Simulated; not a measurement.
Level of theory: DFT PBE, scalar-relativistic, plane waves, PAW. Settings: cutoff 420 eV, Γ-centred meshes spaced at most about 0.3 Å⁻¹, and about 0.25 Å⁻¹ or finer for metals (2π included), Gaussian smearing. No spin polarisation.

These are static total energies at zero pressure.

Question: Order these relaxed structures of Ta₃Ge by energy, lowest first, with the energy over the lowest of them.
A.

```
Ta Ge
1.0
    10.31282    0.00000    0.00000
     0.00000   10.31282    0.00000
     0.00000    0.00000    5.26875
Ta Ge
24 8
Cartesian
  6.6984 5.3361 3.7953
  10.1331 1.5420 1.1610
  4.2776 1.0189 2.8056
  9.2939 4.2776 2.4631
  8.3731 7.3471 2.5587
  2.1906 7.0962 5.1931
  8.7708 10.1331 4.1078
  7.3471 1.9397 2.7101
  6.1753 0.8788 0.1713
  1.5420 0.1797 4.1078
  3.6144 4.9767 3.7953
  8.1222 3.2167 5.1931
  4.9767 6.6984 1.4734
  0.8788 4.1375 5.0975
  3.2167 2.1906 0.0757
  5.3361 3.6144 1.4734
  0.1797 8.7708 1.1610
  4.1375 9.4340 0.1713
  7.0962 8.1222 0.0757
  9.4340 6.1753 5.0975
  1.0189 6.0352 2.4631
  2.9658 8.3731 2.7101
  1.9397 2.9658 2.5587
  6.0352 9.2939 2.8056
  8.2122 10.0198 1.4918
  5.4495 3.0558 4.1262
  0.2931 8.2122 3.7769
  4.8633 7.2570 4.1262
  10.0198 2.1006 3.7769
  3.0558 4.8633 1.1425
  2.1006 0.2931 1.4918
  7.2570 5.4495 1.1425
```

B.

```
Ta Ge
1.0
     5.17475    0.00000    0.00000
     0.00000    5.17475    0.00000
     0.00000    0.00000    5.17475
Ta Ge
6 2
Direct
  0.25000 0.00000 0.50000
  0.50000 0.75000 0.00000
  0.75000 0.00000 0.50000
  0.50000 0.25000 0.00000
  0.00000 0.50000 0.75000
  0.00000 0.50000 0.25000
  0.00000 0.00000 0.00000
  0.50000 0.50000 0.50000
```

C.

```
Ta Ge
1.0
     4.11069    0.00000    0.00000
     0.00000    4.11069    0.00000
     0.00000    0.00000    4.11069
Ta Ge
3 1
Direct
  0.50000 0.00000 0.50000
  0.00000 0.50000 0.50000
  0.50000 0.50000 0.00000
  0.00000 0.00000 0.00000
```

Answer: A (0 meV/atom), B (127 meV/atom), C (210 meV/atom). Forms: A P4_2/n; B A15 type, Pm-3n; C Cu3Au (L1_2) type, Pm-3m. Counting Ta atoms around Ge (those within 1.25 times the shortest such distance or 1.15 times the sum of covalent radii): A has Ge 9; B has Ge 12; C has Ge 12. Origin: A, reached from a Materials Project cell; B and C, invented. Shaken at random and relaxed again, B came back.

Spin–orbit coupling, which can matter for Ta, is left out. Cells without such a test can be saddle points. Some structure types and database cells were kept out of the candidates from the start, so a known form may be missing.
